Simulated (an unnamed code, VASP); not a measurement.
Given: the input of a run of the unnamed code on MgSe.

Contents of input.yaml:

```yaml
crystal:
  lattice:
    - [0.0, 2.9689276942, 2.9689276942]
    - [2.9689276942, 0.0, 2.9689276942]
    - [2.9689276942, 2.9689276942, 0.0]
  atoms:
    - { symbol: Se, position: [0.75, 0.75, 0.75] }
    - { symbol: Mg, position: [0.0, 0.0, 0.0] }
hamiltonian:
  xc: pbe
  pseudopotentials: { kind: paw }
kpoints:
  mp_grid: { grid: [8, 8, 8] }
scf:
  occupations: { method: fermi_dirac, width: 0.05 }
output:
  forces: true
  stress: true
  eigenvalues: true
```

Potentials or basis: unnamed-code PAW.

Run with:

```sh
$ dft run input.yaml --threads 2 --pin off --max-ram 5120MiB --backend cpu --events-out ev --progress --plain --runs-dir out
```

Question: Translate it to VASP 6.6.1. Potentials there: VASP PAW PBE potentials, release 64 (Se, Mg).

Answer: As run (the cutoff follows the program's own potentials):

INCAR

```
PREC = Accurate
ENCUT = 520
EDIFF = 1E-7
ISMEAR = -1
SIGMA = 0.05
LREAL = F
LASPH = T
NELM = 80
ALGO = Normal
ISIF = 2
LWAVE = F
LCHARG = F
GGA = PE
NBANDS = 11
```

The input KPOINTS:

```
regular mesh
0
Gamma
  8 8 8
```

The input POSCAR:

```
MgSe
1.0
    0.0000000000      2.9689276942      2.9689276942
    2.9689276942      0.0000000000      2.9689276942
    2.9689276942      2.9689276942      0.0000000000
Se Mg
1 1
Direct
    0.7500000000      0.7500000000      0.7500000000
    0.0000000000      0.0000000000      0.0000000000
```

Potentials or basis: VASP PAW PBE potentials, release 64 (Se, Mg).

Run with:

```console
$ cat potpaw_PBE.64/Se/POTCAR potpaw_PBE.64/Mg/POTCAR > POTCAR
$ mpirun -np 1 vasp_std > vasp.out
```

Both were run:

|  | VASP | unnamed code | unnamed code less VASP |
| --- | --- | --- | --- |
| gap on the k mesh at the Fermi level (eV) | 2.66 | 2.67 | +0.007 |
| least direct gap on the mesh (eV) | 2.66 | 2.67 | +0.007 |
| pressure (GPa) | 1.3 | 1.4 | +0.04 |

The two sets of potentials don't hold the same shells in valence.

A hybrid or GW would open this gap; PBE tends to underestimate it.

Cost of the runs:

- unnamed code: 1 s of wall time on 2 threads of an Arm Neoverse V2, started by `dft run input.yaml --threads 2 --pin off --max-ram 5120MiB --backend cpu --events-out ev --progress --plain --runs-dir out`.

Each time is that of a single run on a host shared with other jobs, which can slow it. A run may also have computed things that aren't shown. The unnamed code was a development build.
